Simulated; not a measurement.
# Li3Sb: a run for elastic constants

Wanted: a converged run for elastic constants for Li3Sb, and a check of what comes out. The structure is shown as the input types it.

Program: an electronic-structure code. Level of theory: DFT, r2SCAN, PAW with the program's default frozen-core files, scalar-relativistic; elastic constants from stresses of strained cells. These are calculated values, not measurements.

1 further run of the same task is left out (set aside as unsound or not needed).

**1. The system as given**

Symmetry: Fm-3m, No. 225, cubic system. Conventional cell: a = 6.292 Å, b = 6.292 Å, c = 6.292 Å, α = 90.00°, β = 90.00°, γ = 90.00°. Li (site symmetry -43m) is surrounded by 4 Li at 2.72 Å and 4 Sb at 2.72 Å. Li (site symmetry m-3m) has 8 Li at 2.72 Å as nearest neighbours. Sb (site symmetry m-3m) has 8 Li at 2.72 Å as nearest neighbours.

As a file:

```
CELL_PARAMETERS angstrom
0.00000 3.14585 3.14585
3.14585 0.00000 3.14585
3.14585 3.14585 0.00000
ATOMIC_POSITIONS crystal
Li 0.25000 0.25000 0.25000
Li 0.75000 0.75000 0.75000
Li 0.50000 0.50000 0.50000
Sb 0.00000 0.00000 0.00000
```

**2. Input and run**

Contents of input.yaml:

```yaml
crystal:
  lattice:
    - [0.0, 3.14585161007, 3.14585161007]
    - [3.14585161007, 0.0, 3.14585161007]
    - [3.14585161007, 3.14585161007, 0.0]
  atoms:
    - { symbol: Li, position: [0.25, 0.25, 0.25] }
    - { symbol: Li, position: [0.75, 0.75, 0.75] }
    - { symbol: Li, position: [0.5, 0.5, 0.5] }
    - { symbol: Sb, position: [0.0, 0.0, 0.0] }
kpoints:
  mp_grid: { grid: [1, 1, 1] }
scf:
  occupations: { method: fixed }
  max_iter: 60
hamiltonian:
  xc: r2scan
  pseudopotentials: { kind: paw }
elastic:
  mode: relaxed_ion
  stencil: two_point
  amplitude: 0.003
```

Run with:

```sh
> dft run input.yaml --threads 2 --pin off --max-ram 5120MiB --backend cpu --events-out ev --progress --plain --runs-dir out
```

**Question.** How will this run end, and is anything wrong with its input?

The run converged and reported no error, with warnings (elastic relaxation far from harmonic). It gives a pressure of 34 GPa, which is large; a structure far from rest gives such values too, whatever the setting.

The suspect setting: kpoints.mp_grid.grid is [1, 1, 1]. The zone is sampled at a single point, which suits only large cells or molecules.

The test: set kpoints.mp_grid.grid to [6, 6, 6].

Two timed runs behind this (inputs of 4 atoms) took 56 s of wall time each, on 2 threads of Arm Neoverse N1. Among them: r2SCAN elastic-constant run, 56 s. The hosts were shared, so the times are rough. The program was a development build.
